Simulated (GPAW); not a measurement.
Write an ASE script for GPAW 26.7.0 that does the following.

* Task: relaxation of cell and atoms
* Functional: PBE
* Dispersion: D4
* Potentials or basis: GPAW PAW data sets (gpaw-data 1.2.1)
* Cutoff: 600 eV
* Basis: pw
* k mesh: 8 × 8 × 8
* Occupations: fermi-dirac, width 0.05 eV
* Spin: no spin polarisation
* Maxiter: 150
* Optimizer: LBFGS
* Fmax: 0.01 eV/Å
* Max steps: 60
* Convergence: density=1e-05 forces=0.0001

The system is Ge.

```xyz
2
Lattice="0.0000 2.8289 2.8289 2.8289 0.0000 2.8289 2.8289 2.8289 0.0000" Properties=species:S:1:pos:R:3 pbc="T T T"
Ge    4.2434    4.2434    4.2434
Ge    2.8289    2.8289    2.8289
```

One way to write it, as run:

run.py

```python
from ase import Atoms
from ase.calculators.mixing import SumCalculator
from ase.filters import FrechetCellFilter
from ase.io import write
from ase.optimize import LBFGS
from dftd4.ase import DFTD4
from gpaw import GPAW, PW

atoms = Atoms(['Ge', 'Ge'],
              cell=[[0.0, 2.82891, 2.82891],
                    [2.82891, 0.0, 2.82891],
                    [2.82891, 2.82891, 0.0]],
              scaled_positions=[[0.75, 0.75, 0.75],
                                [0.5, 0.5, 0.5]],
              pbc=True)

calc = GPAW(mode=PW(600),
            xc='PBE',
            kpts={'size': (8, 8, 8), 'gamma': True},
            occupations={'name': 'fermi-dirac', 'width': 0.05},
            nbands=11,
            convergence={'density': 1e-05, 'forces': 0.0001},
            maxiter=150,
            txt='gpaw.txt')
atoms.calc = SumCalculator([calc, DFTD4(method='pbe')])
opt = LBFGS(FrechetCellFilter(atoms), trajectory='relax.traj', logfile='-')
done = opt.run(fmax=0.01, steps=60)
calc.write('gs.gpw')
write('result.traj', atoms)
print('Converged:', done)
print('Cell:', atoms.cell.cellpar().round(4))
print('Volume:', round(atoms.get_volume(), 4))
print(atoms.get_scaled_positions().round(5))
```

Potentials or basis: GPAW PAW data sets (gpaw-data 1.2.1), pw.

Launch:

```bash
$ OMP_NUM_THREADS=1 python run.py
```

Results of the run:

| Item | Value |
| --- | --- |
| Relaxed volume | 23.16 Å³/atom |
| Relaxed cell | a = 4.031 Å, b = 4.031 Å, c = 4.031 Å, α = 60.00°, β = 60.00°, γ = 60.00° |
| Space group after relaxing (to 0.05 Å) | Fd-3m (No. 227) |
| Energy gained by relaxing | 2.7 meV/atom |
| Ionic steps | 3 |
| Pressure after relaxing | 0.0 GPa |
| Band gap on the k mesh | none (metal or under the smearing width) |
| Dispersion energy per atom | -0.320 eV |

Caveat: the real-space grid changes only in steps as the cell moves; pairwise dispersion overbinds metals, which lowers pressure and volume; this crystal is a semiconductor, whose small gap the functional closes, so the metal is an error of the method.

Run time: 29 s on 1 thread of Arm Neoverse V1 (shared host), peak memory 0.17 GiB.
